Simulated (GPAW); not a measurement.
## SrGaGeH in GPAW: convergence with plane-wave cutoff (eV)

Input of the first run (plane-wave cutoff (eV) 200); the others differ in this setting and in those tied to it:

Contents of run.py:

```python
from ase.dft.bandgap import bandgap
from ase.io import read, write
from ase.units import GPa
from gpaw import GPAW, PW

atoms = read('POSCAR')

calc = GPAW(mode=PW(200),
            xc='PBE',
            kpts={'size': (6, 6, 4), 'gamma': True},
            occupations={'name': 'fermi-dirac', 'width': 0.05},
            nbands=20,
            convergence={'density': 1e-05, 'energy': 1e-05},
            maxiter=100,
            txt='gpaw.txt')
atoms.calc = calc
energy = atoms.get_potential_energy()
forces = atoms.get_forces()
stress = atoms.get_stress()
calc.write('gs.gpw')
write('result.traj', atoms)
print(f'Energy: {energy:.6f} eV')
print('Forces (eV/A):')
print(forces.round(4))
print('Stress (GPa):', (stress / GPa).round(3))
print('Fermi level:', round(calc.get_fermi_level(), 4), 'eV')
print(f'Gap: {bandgap(calc)[0]:.4f} eV, direct: {bandgap(calc, direct=True)[0]:.4f} eV')
```

File POSCAR:

```
SrGaGeH
1.0
    4.2502000000      0.0000000000      0.0000000000
   -2.1251000000      3.6807811712      0.0000000000
    0.0000000000      0.0000000000      5.0207000000
Sr Ge Ga H
1 1 1 1
Direct
    0.3333333333      0.6666666667      0.0000000000
    0.6666666667      0.3333333333      0.4352000000
    0.0000000000      0.0000000000      0.5567000000
    0.0000000000      0.0000000000      0.9067000000
```

Potentials or basis: GPAW PAW data sets (gpaw-data 1.2.1), pw.

Run with:

```sh
$ OMP_NUM_THREADS=1 python run.py
```

Hardware: 1 thread of Arm Neoverse V1, with other jobs on the host.

Question: The values tried are 200, 250, 300, 350, 400, 500, 600, 800, 1000, loosest first. From which on does the largest force stay within 0.005 eV/Å of the tightest run that finished?

Answer: From 500 on.

```csv
plane-wave cutoff (eV),"energy less the tightest run, at zero smearing (meV/atom)",pressure (GPa),largest force (eV/Å),gap on the mesh (eV),SCF cycles,CPU time (s),peak memory (GiB)
200,124.82,-0.74,0.253,0.429,10,7.2,0.13
250,61.70,-0.39,0.235,0.447,10,7.8,0.14
300,31.64,0.22,0.228,0.454,10,12,0.14
350,19.19,0.42,0.223,0.460,10,12,0.15
400,11.93,0.49,0.218,0.462,10,13,0.16
500,4.27,0.61,0.213,0.465,10,21,0.17
600,1.49,0.68,0.210,0.465,10,23,0.19
800,0.20,0.72,0.210,0.465,10,37,0.23
1000,0.00,0.73,0.210,0.465,10,43,0.27
```

Against the tightest run, the energy stays within 1 meV/atom from 800 on; the pressure stays within 0.1 GPa from 600 on; the gap on the mesh stays within 0.01 eV from 350 on. The tightest run that finished is the yardstick and may itself not be fully converged.
